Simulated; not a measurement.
The system is CaB2C2.

```xyz
10
Lattice="-2.6741 2.6741 3.7039 2.6741 -2.6741 3.7039 2.6741 2.6741 -3.7039" Properties=species:S:1:pos:R:3 pbc="T T T"
Ca    0.0000    0.0000    1.8520
Ca    0.0000    0.0000    5.5559
C    -0.8537    1.8204    3.7039
C     0.8537    1.8204    0.0000
C     3.5279    0.8537    0.0000
C     1.8204    0.8537    3.7039
B     0.7407    3.4148    0.0000
B     1.9334    0.7407    0.0000
B     0.7407    1.9334    3.7039
B     1.9334   -0.7407    3.7039
```

The cell comes from a database or a generator and needn't be the stable form of this composition.

```yaml
Program: an electronic-structure code
Task: single point
Functional: PBE
Potentials_or_basis: built-in PAW
Cutoff: "420 eV (not typed: the program's choice for these potentials)"
k_mesh: 7 × 7 × 7
Occupations: fermi-dirac, width 0.05 eV
Spin: no spin polarisation
```

On this cell: pressure 1.3 GPa; largest force 0.052 eV/Å; band gap on the k mesh 0.48 eV, indirect (least direct gap 0.78 eV).

The same run follows on a disturbed copy (atoms moved at random, drawn with an rms of 0.05 Å):

```
Ca C B
1.0
    -2.67410    2.67410    3.70393
     2.67410   -2.67410    3.70393
     2.67410    2.67410   -3.70393
Ca C B
2 4 4
Direct
  0.25423 0.25194 0.00542
  0.75518 0.75028 0.98911
  0.84328 0.33623 0.17905
  0.35109 0.15499 0.50560
  0.17446 0.65884 0.82513
  0.66101 0.84225 0.49356
  0.65220 0.13434 0.77973
  0.12083 0.35597 0.48558
  0.86047 0.63933 0.50044
  0.36390 0.86128 0.22505
```

Question: What changes?

Answer: The energy moves by +34.0 meV/atom; pressure 2.2 GPa; largest force 3.372 eV/Å; band gap on the k mesh 0.45 eV, indirect (least direct gap 0.61 eV).

Forces in eV/Å, atoms in the order of the input:
```
Ca  -0.306  0.023  0.210
Ca   0.061  0.185 -0.535
C    0.379 -0.645 -0.125
C    1.021 -1.759 -0.076
C    0.076 -1.756 -0.404
C   -0.615  1.437 -0.137
B    0.671 -1.096 -0.153
B   -0.452  3.303  0.505
B   -0.446  0.339  0.469
B   -0.389 -0.031  0.246
```

Stress tensor (GPa, compression positive):
```
 2.73  1.23  0.14
 1.23  3.55 -0.22
 0.14 -0.22  0.32
```

Caveats: odd divisions of the mesh miss points on the zone boundary, where band edges often lie, so the gap on the mesh can be too wide.

A k mesh can miss the band edges.

Timing: of two timed runs behind this (PBE single point; inputs of 10 atoms), the shorter took 17 s of wall time and the longer 56 s, on 4 threads of Intel Xeon at 2.5 GHz (Skylake/Cascade Lake). Launch command: `dft run input.yaml --threads 4 --pin off --max-ram 10240MiB --backend cpu --events-out ev --progress --plain --runs-dir out`. The hosts were shared, and the program was a development build.
